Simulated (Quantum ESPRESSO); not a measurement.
# LiF (Griceite) (Fm-3m) in Quantum ESPRESSO: settings compared

Aim: see how the results for LiF (Griceite) move with the level of theory and the settings. Levels: LDA, PBE, PBE0-EpsX. Tasks: phonons, single point.

Program: Quantum ESPRESSO 7.5. These are calculated values, not measurements. Logs are shortened: lines on timing, memory, paths and dates and some standing lists are left out, and cuts for length are marked.

**The experiment to reproduce.**

From a printed reference work, monograph, for a bulk crystal of LiF: high-frequency dielectric constant 1.93.

How close the calculation comes is told below.

## Step 1: The structure

It takes space group Fm-3m (No. 225, cubic). The conventional cell has a = 4.028 Å, b = 4.028 Å, c = 4.028 Å, α = 90.00°, β = 90.00°, γ = 90.00°. Around F (site symmetry m-3m) lie 6 Li at 2.01 Å. Li (site symmetry m-3m) has 6 F at 2.01 Å as nearest neighbours.

## Step 2: Phonons, LDA

pw.in

```
&CONTROL
  calculation = 'scf'
  prefix = 'pwscf'
  outdir = './tmp'
  pseudo_dir = './pseudo'
  tprnfor = .true.
  tstress = .true.
  disk_io = 'low'
/
&SYSTEM
  ibrav = 0
  nat = 2
  ntyp = 2
  ecutwfc = 84
  nbnd = 10
  occupations = 'smearing'
  smearing = 'fd'
  degauss = 0.00367493
/
&ELECTRONS
  conv_thr = 4d-10
  electron_maxstep = 120
  mixing_beta = 0.5
/
ATOMIC_SPECIES
F     18.9984 F.upf
Li     6.9400 Li.upf
CELL_PARAMETERS angstrom
   0.0000000000    2.0140000000    2.0140000000
   2.0140000000    0.0000000000    2.0140000000
   2.0140000000    2.0140000000    0.0000000000
ATOMIC_POSITIONS angstrom
F      2.0140000000    2.0140000000    2.0140000000
Li     0.0000000000    0.0000000000    0.0000000000
K_POINTS automatic
6 6 6 1 1 1
```

relax.in

```
&CONTROL
  calculation = 'vc-relax'
  prefix = 'pwscf'
  outdir = './tmp'
  pseudo_dir = './pseudo'
  tprnfor = .true.
  tstress = .true.
  disk_io = 'low'
  nstep = 40
  forc_conv_thr = 0.0001
  etot_conv_thr = 1d-06
/
&SYSTEM
  ibrav = 0
  nat = 2
  ntyp = 2
  ecutwfc = 84
  nbnd = 10
  occupations = 'smearing'
  smearing = 'fd'
  degauss = 0.00367493
/
&ELECTRONS
  conv_thr = 4d-10
  electron_maxstep = 120
  mixing_beta = 0.5
/
&IONS
  ion_dynamics = 'bfgs'
/
&CELL
  cell_dynamics = 'bfgs'
  press = 0
  press_conv_thr = 0.2
/
ATOMIC_SPECIES
F     18.9984 F.upf
Li     6.9400 Li.upf
CELL_PARAMETERS angstrom
   0.0000000000    2.0140000000    2.0140000000
   2.0140000000    0.0000000000    2.0140000000
   2.0140000000    2.0140000000    0.0000000000
ATOMIC_POSITIONS angstrom
F      2.0140000000    2.0140000000    2.0140000000
Li     0.0000000000    0.0000000000    0.0000000000
K_POINTS automatic
6 6 6 1 1 1
```

scf2.in

```
&CONTROL
  calculation = 'scf'
  prefix = 'pwscf'
  outdir = './tmp'
  pseudo_dir = './pseudo'
  tprnfor = .true.
  tstress = .true.
  disk_io = 'low'
/
&SYSTEM
  ibrav = 0
  nat = 2
  ntyp = 2
  ecutwfc = 84
  nbnd = 10
  occupations = 'fixed'
/
&ELECTRONS
  conv_thr = 1d-13
  electron_maxstep = 120
  mixing_beta = 0.5
  startingpot = 'file'
  startingwfc = 'file'
/
ATOMIC_SPECIES
F     18.9984 F.upf
Li     6.9400 Li.upf
CELL_PARAMETERS angstrom
   0.0000000000    1.9524355439    1.9524355439
   1.9524355439    0.0000000000    1.9524355439
   1.9524355439    1.9524355439    0.0000000000
ATOMIC_POSITIONS angstrom
F      1.9524355439    1.9524355439    1.9524355439
Li     0.0000000000    0.0000000000    0.0000000000
K_POINTS automatic
6 6 6 1 1 1
```

ph.in

```
phonons of LiF
&INPUTPH
  prefix = 'pwscf'
  outdir = './tmp'
  tr2_ph = 1d-18
  fildyn = 'dyn'
  niter_ph = 90
  alpha_mix(1) = 0.7
/
0.1767766953 0.7071067812 0.1767766953
```

Potentials or basis: PseudoDojo 0.4.1 SR LDA standard.

Command:

```bash
OMP_NUM_THREADS=1 pw.x -in pw.in > pw.out
OMP_NUM_THREADS=1 pw.x -in relax.in > relax.out
OMP_NUM_THREADS=1 pw.x -in scf2.in > scf2.out
OMP_NUM_THREADS=1 ph.x -in ph.in > ph.out
```

pw.out:

```text
This program is part of the open-source Quantum ESPRESSO suite
     for quantum simulation of materials; please cite
[... 9 lines left out ...]
     --------------------
     sticks:   dense  smooth     PW     G-vecs:    dense   smooth      PW
     Sum         673     673    211                11575    11575    2085

     Using Slab Decomposition

     bravais-lattice index     =            0
     lattice parameter (alat)  =       5.3824  a.u.
     unit-cell volume          =     110.2567 (a.u.)^3
     number of atoms/cell      =            2
     number of atomic types    =            2
     number of electrons       =        10.00
     number of Kohn-Sham states=           10
     kinetic-energy cutoff     =      84.0000  Ry
     charge density cutoff     =     336.0000  Ry
     scf convergence threshold =      4.0E-10
     mixing beta               =       0.5000
     number of iterations used =            8  plain     mixing
     Exchange-correlation= SLA  PW   NOGX NOGC
                           (   1   4   0   0   0   0   0)

     celldm(1)=   5.382367  celldm(2)=   0.000000  celldm(3)=   0.000000
     celldm(4)=   0.000000  celldm(5)=   0.000000  celldm(6)=   0.000000

     crystal axes: (cart. coord. in units of alat)
               a(1) = (   0.000000   0.707107   0.707107 )
               a(2) = (   0.707107   0.000000   0.707107 )
               a(3) = (   0.707107   0.707107   0.000000 )

     reciprocal axes: (cart. coord. in units 2 pi/alat)
               b(1) = ( -0.707107  0.707107  0.707107 )
               b(2) = (  0.707107 -0.707107  0.707107 )
               b(3) = (  0.707107  0.707107 -0.707107 )

     PseudoPot. # 1 for F  read from file:
     F.upf
     Pseudo is Norm-conserving + core correction, Zval =  7.0
     Generated using ONCVPSP code by D. R. Hamann
     Using radial grid of  824 points,  5 beta functions with:
                l(1) =   0
                l(2) =   0
                l(3) =   1
                l(4) =   1
                l(5) =   2

     PseudoPot. # 2 for Li read from file:
     Li.upf
     Pseudo is Norm-conserving, Zval =  3.0
     Generated using ONCVPSP code by D. R. Hamann
     Using radial grid of 1944 points,  4 beta functions with:
                l(1) =   0
                l(2) =   0
                l(3) =   1
                l(4) =   1

     atomic species   valence    mass     pseudopotential
     F                 7.00    18.99840     F ( 1.00)
     Li                3.00     6.94000     Li( 1.00)

     48 Sym. Ops., with inversion, found

   Cartesian axes

     site n.     atom                  positions (alat units)
         1        F      tau(   1) = (   0.7071068   0.7071068   0.7071068  )
         2        Li     tau(   2) = (   0.0000000   0.0000000   0.0000000  )

     number of k points=    28  Fermi-Dirac smearing, width (Ry)=  0.0037
                       cart. coord. in units 2pi/alat
        k(    1) = (   0.0589256   0.0589256   0.0589256), wk =   0.0185185
        k(    2) = (   0.1767767   0.1767767  -0.0589256), wk =   0.0555556
        k(    3) = (   0.2946278   0.2946278  -0.1767767), wk =   0.0555556
        k(    4) = (  -0.2946278  -0.2946278   0.4124790), wk =   0.0555556
        k(    5) = (  -0.1767767  -0.1767767   0.2946278), wk =   0.0555556
        k(    6) = (  -0.0589256  -0.0589256   0.1767767), wk =   0.0555556
[... 20 lines left out ...]
        k(   27) = (   0.2946278   0.2946278   0.2946278), wk =   0.0185185
        k(   28) = (  -0.2946278  -0.2946278   0.8838835), wk =   0.0555556

     Dense  grid:    11575 G-vectors     FFT dimensions: (  32,  32,  32)

     Initial potential from superposition of free atoms

     starting charge       9.9953, renormalised to      10.0000
     Starting wfcs are    6 randomized atomic wfcs +    4 random wfcs

     Self-consistent Calculation

     iteration #  1     ecut=    84.00 Ry     beta= 0.50
     Davidson diagonalization with overlap
     ethr =  1.00E-02,  avg # of iterations =  5.0

     total energy              =     -63.63145686 Ry
     estimated scf accuracy    <       0.10412869 Ry
[... 50 lines left out ...]
     iteration #  9     ecut=    84.00 Ry     beta= 0.50
     Davidson diagonalization with overlap
     ethr =  7.75E-12,  avg # of iterations =  2.0

     End of self-consistent calculation

          k = 0.0589 0.0589 0.0589 (  1435 PWs)   bands (ev):

   -39.1749 -18.9809   0.2937   0.4844   0.4844   9.5678  21.8680  23.0324
    23.0324  25.3077

          k = 0.1768 0.1768-0.0589 (  1422 PWs)   bands (ev):

   -39.1536 -18.8474  -0.4884   0.2189   0.4766  10.4145  18.8008  20.9036
    21.3849  25.9239

          k = 0.2946 0.2946-0.1768 (  1435 PWs)   bands (ev):

   -39.1210 -18.6281  -1.6369   0.0601   0.3412  11.1754  16.8461  19.5117
    19.5436  28.5266

          k =-0.2946-0.2946 0.4125 (  1440 PWs)   bands (ev):
[... 16 lines left out ...]
   -39.1443 -18.7723  -0.6745   0.1266   0.1419  11.0322  18.8240  20.4509
    20.8300  22.1475

          k = 0.4125 0.1768-0.0589 (  1430 PWs)   bands (ev):

   -39.1182 -18.5693  -1.4715  -0.3818   0.0384  12.2627  16.7352  19.3155
    20.0218  23.5760

          k =-0.1768-0.4125 0.5303 (  1439 PWs)   bands (ev):
[... 6 lines left out ...]
   -39.1108 -18.5216  -1.5431  -0.7328   0.1710  12.3546  15.9991  19.3487
    19.6181  26.7939

          k = 0.0589-0.1768 0.2946 (  1427 PWs)   bands (ev):

   -39.1369 -18.7280  -0.9653  -0.0490   0.3344  11.1515  17.6120  20.1624
    20.4388  24.5871

          k = 0.5303 0.0589 0.0589 (  1428 PWs)   bands (ev):
[... 6 lines left out ...]
   -39.0938 -18.3114  -2.2530  -0.8738  -0.3720  14.7221  15.6991  17.9796
    19.8468  22.7094

          k = 0.0589-0.4125 0.5303 (  1440 PWs)   bands (ev):

   -39.0966 -18.3748  -1.7400  -1.2656  -0.1060  13.7170  15.3226  18.8723
    19.4352  26.1280

          k = 0.1768-0.2946 0.4125 (  1439 PWs)   bands (ev):

   -39.1102 -18.5342  -1.8415  -0.2483   0.1776  11.7545  16.3733  19.2070
    19.3700  27.5863

          k =-0.6482 0.0589 0.0589 (  1423 PWs)   bands (ev):

   -39.0944 -18.2981  -2.4744  -0.5874  -0.4726  14.7566  16.3636  17.8523
    20.2119  20.8396

          k =-0.5303 0.1768-0.0589 (  1435 PWs)   bands (ev):

   -39.1026 -18.4118  -1.9478  -0.6921  -0.2281  13.5726  16.1229  18.5755
    19.8822  22.9775

          k =-0.4125 0.0589 0.0589 (  1429 PWs)   bands (ev):

   -39.1227 -18.5913  -1.3907  -0.1773  -0.1299  12.3138  17.6601  19.3014
    20.3939  21.3499

          k = 0.1768 0.1768 0.1768 (  1423 PWs)   bands (ev):
[... 31 lines left out ...]
   -39.0933 -18.3246  -1.8554  -1.3335  -0.2718  14.6722  15.3003  17.9819
    19.4940  25.7518

          k =-0.7660 0.1768 0.1768 (  1440 PWs)   bands (ev):

   -39.0947 -18.3382  -2.0541  -1.0455  -0.2375  14.2737  15.2886  18.6590
    19.7197  23.6983

          k = 0.2946 0.2946 0.2946 (  1428 PWs)   bands (ev):
[... 6 lines left out ...]
   -39.1052 -18.4896  -1.9202  -0.4475   0.1456  12.0111  16.1295  19.2101
    19.2268  28.2025

     the Fermi energy is     4.0638 ev

!    total energy              =     -63.66078924 Ry
     estimated scf accuracy    <          4.0E-12 Ry
     smearing contrib. (-TS)   =       0.00000000 Ry
     internal energy E=F+TS    =     -63.66078924 Ry

     The total energy is F=E-TS. E is the sum of the following terms:
     one-electron contribution =     -25.03635595 Ry
     hartree contribution      =      16.43543631 Ry
     xc contribution           =     -14.11159294 Ry
     ewald contribution        =     -40.94827666 Ry

     convergence has been achieved in   9 iterations

     Forces acting on atoms (cartesian axes, Ry/au):

     atom    1 type  1   force =     0.00000000    0.00000000   -0.00000000
     atom    2 type  2   force =    -0.00000000   -0.00000000    0.00000000

     Total force =     0.000000     Total SCF correction =     0.000000

     Computing stress (Cartesian axis) and pressure

          total   stress  (Ry/bohr**3)                   (kbar)     P=      -66.61
  -0.00045282  -0.00000000  -0.00000000          -66.61       -0.00       -0.00
  -0.00000000  -0.00045282  -0.00000000           -0.00      -66.61       -0.00
  -0.00000000  -0.00000000  -0.00045282           -0.00       -0.00      -66.61

=------------------------------------------------------------------------------=
   JOB DONE.
=------------------------------------------------------------------------------=
```

Wall time 4.8 min (1 thread of Arm Neoverse V2, shared host); peak memory 0.08 GiB.

Results:

```
Free energy                                 : -866.1818 eV
Relaxed volume                              : 7.44 Å³/atom
Relaxed cell                                : a = 2.761 Å, b = 2.761 Å, c = 2.761 Å, α = 60.00°, β = 60.00°, γ = 60.00°
Space group after relaxing (to 0.05 Å)      : Fm-3m (No. 225)
Pressure after relaxing                     : 0.0 GPa
Highest phonon frequency at the q point run : 453 cm⁻¹
```

Step by step:
```tsv
step	energy change (eV)	largest force (eV/Å)	pressure (GPa)	volume (Å³)
1	0.0000	0.0000	-6.66	16.34
2	-0.0193	0.0000	-4.53	15.79
3	-0.0325	0.0000	-0.60	14.99
4	-0.0327	0.0000	0.06	14.87
5	-0.0327	0.0000	0.00	14.89
```

Final structure:
```xyz
2
Lattice="0.0000 1.9524 1.9524 1.9524 0.0000 1.9524 1.9524 1.9524 0.0000" Properties=species:S:1:pos:R:3 pbc="T T T"
F     1.9524    1.9524    1.9524
Li    0.0000    0.0000    0.0000
```

Levels at points of the mesh, in eV from the valence-band top:
| k point | band 3 | band 4 | band 5 | band 6 | band 7 | band 8 |
| --- | --- | --- | --- | --- | --- | --- |
| (0.08, 0.08, 0.08) | -0.21 | 0.00 | 0.00 | 9.97 | 22.31 | 23.61 |

Phonon frequencies in cm⁻¹ (negative: imaginary):
```
              q point              frequencies
(0.625, 0.250, 0.625)  255 325 355 356 446 453
```

Phonon modes at q = (0.625, 0.250, 0.625) in reciprocal lattice units:
| mode | symmetry | cm⁻¹ |
| --- | --- | --- |
| 1 | B_1 | 255 |
| 2 | A_1 | 325 |
| 3 | B_2 | 355 |
| 4 | B_1 | 356 |
| 5 | A_1 | 446 |
| 6 | B_2 | 453 |

[end of part 1 of 3]
